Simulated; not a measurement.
The system is YN.

```
CELL_PARAMETERS angstrom
0.00000 2.43850 2.43850
2.43850 0.00000 2.43850
2.43850 2.43850 0.00000
ATOMIC_POSITIONS crystal
Y 0.00000 0.00000 0.00000
N 0.50000 0.50000 0.50000
```

Base run:

- Program: an electronic-structure code
- Functional: LDA
- Potentials or basis: all-electron LAPW, scalar-relativistic
- Cutoff: 245 eV (chosen from the basis error)
- Basis error allowed: 0.001 eV/atom
- k mesh: 9 × 9 × 9
- Occupations: fermi-dirac, width 0.05 eV
- Spin: no spin polarisation

Its results: band gap on the k mesh 0.15 eV, indirect (least direct gap 0.55 eV); pressure -5.9 GPa.

Q: The run is repeated on the same cell with these changes: functional from LDA to PBEsol. What comes out?

A: Band gap on the k mesh 0.16 eV, indirect (least direct gap 0.56 eV); pressure -2.1 GPa.

PBEsol binds less tightly than LDA, so the same cell stands under more pressure.

A k mesh can miss the band edges.

Wall-clock times with 2 atoms in the input: PBEsol band structure, 11 s; LDA band structure, 12 s. They ran on one thread of AMD EPYC 7R43 (Zen 3). Each time covers all that its run computed. The hosts were shared, so the times are rough. The program was a development build.
